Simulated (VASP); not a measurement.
The system is GeSe.

```xyz
8
Lattice="10.7900 0.0000 0.0000 0.0000 3.8200 0.0000 0.0000 0.0000 4.3800" Properties=species:S:1:pos:R:3 pbc="T T T"
Se    1.5969    0.9550    2.2031
Se    6.9919    0.9550    4.3669
Se    3.7981    2.8650    0.0131
Se    9.1931    2.8650    2.1769
Ge    9.4844    0.9550    0.4643
Ge    4.0894    0.9550    1.7257
Ge    6.7006    2.8650    2.6543
Ge    1.3056    2.8650    3.9157
```

Base run:

* Program: VASP 6.6.1
* Functional: BLYP
* Potentials or basis: VASP PAW PBE potentials, release 64 (Se, Ge_d)
* Cutoff: 520 eV
* k mesh: 3 × 7 × 6
* Occupations: fermi-dirac, width 0.05 eV
* Spin: no spin polarisation

Its results: band gap on the k mesh 0.73 eV, indirect (least direct gap 0.82 eV).

Question: The run is repeated on the same cell with these changes: functional from BLYP to revPBE; further incar settings from ALGO = Fast; EDIFF = 1e-06 to ALGO = Normal; EDIFF = 1e-07; NBANDS = 50. What comes out?

Answer: Band gap on the k mesh 0.65 eV, indirect (least direct gap 0.75 eV).

Wall time of the runs with 8 atoms in the input: revPBE band structure, 7.8 min; BLYP band structure, 13 min. They ran on one MPI rank of Intel Xeon 6975P-C (Granite Rapids). Launch command: `mpirun -np 1 vasp_std > vasp.out`. Each time covers all that its run computed. The hosts were shared with other jobs, which can slow a run.
